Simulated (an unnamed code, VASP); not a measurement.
# CuO: VASP beside the unnamed code

The input INCAR:

```
ALGO = Normal ; EDIFF = 1E-7
ENCUT = 520 ; GGA = PE
ISIF = 2 ; ISMEAR = -1
LASPH = True ; LCHARG = False
LREAL = False ; LWAVE = False
NBANDS = 34 ; NELM = 100
PREC = Accurate ; SIGMA = 0.05
```

Contents of KPOINTS:

```
k-points
0
Gamma
  7 7 7
```

The input POSCAR:

```
CuO
1.0
    4.2425447185      0.0000000000      0.0000000000
    0.0000000000      4.2425447185      0.0000000000
    0.0000000000      0.0000000000      3.9638906518
Cu O
3 3
Direct
    0.5000000000      0.0000000000      0.5000000000
    0.0000000000      0.5000000000      0.5000000000
    0.0000000000      0.0000000000      0.0000000000
    0.0000000000      0.0000000000      0.5000000000
    0.5000000000      0.0000000000      0.0000000000
    0.0000000000      0.5000000000      0.0000000000
```

input.yaml

```yaml
crystal:
  lattice:
    - [4.2425447185, 0.0, 0.0]
    - [0.0, 4.2425447185, 0.0]
    - [0.0, 0.0, 3.9638906518]
  atoms:
    - { symbol: Cu, position: [0.5, 0.0, 0.5] }
    - { symbol: Cu, position: [0.0, 0.5, 0.5] }
    - { symbol: Cu, position: [0.0, 0.0, 0.0] }
    - { symbol: O, position: [0.0, 0.0, 0.5] }
    - { symbol: O, position: [0.5, 0.0, 0.0] }
    - { symbol: O, position: [0.0, 0.5, 0.0] }
hamiltonian:
  xc: pbe
  pseudopotentials: { kind: paw }
kpoints:
  mp_grid: { grid: [7, 7, 7] }
scf:
  occupations: { method: fermi_dirac, width: 0.05 }
output:
  forces: true
  stress: true
  eigenvalues: true
```

Change from the starting cell: volume scaled by 1.06.

Alike in both runs: task single point; functional PBE; k mesh 7 × 7 × 7; occupations fermi-dirac, width 0.05 eV; no spin polarisation.

```csv
,VASP,unnamed code
version,VASP 6.6.1,unnamed code
potentials or method,"VASP PAW PBE potentials, release 64 (Cu, O)",unnamed-code PAW
plane-wave cutoff (eV),520,420
valence electrons in the cell,51,75
```

|  | VASP | unnamed code | unnamed code less VASP |
| --- | --- | --- | --- |
| gap on the k mesh at the Fermi level (eV) | none | none | - |
| pressure (GPa) | -5.4 | -5.8 | -0.43 |
| largest component of the traceless stress (GPa) | 3.71 | 4.19 | +0.484 |

A gap of «none» marks a metal or a gap that the smearing closes. With one functional, cell and mesh, what is left measures potentials, basis and numerics. The two sets of potentials don't hold the same shells in valence.

Caveats: an odd number of electrons without spin polarisation forces a metal; a magnetic or distorted state may lie lower; the run has no spin polarisation; semilocal functionals often make such compounds metallic where correlation or magnetic order opens a gap, which also shifts bond lengths; the pressure holds a Pulay correction of +0.6 GPa for the finite cutoff (unnamed code).

Cost of the runs:

- unnamed code: 1.9 s of wall time on 2 threads of an Intel Xeon 6975P-C (Granite Rapids), started by `dft run input.yaml --threads 2 --pin off --max-ram 5120MiB --backend cpu --events-out ev --progress --plain --runs-dir out`.

Each run was timed once on a shared host, so it is rough. A run may also have computed things that aren't shown. The unnamed code was a development build.
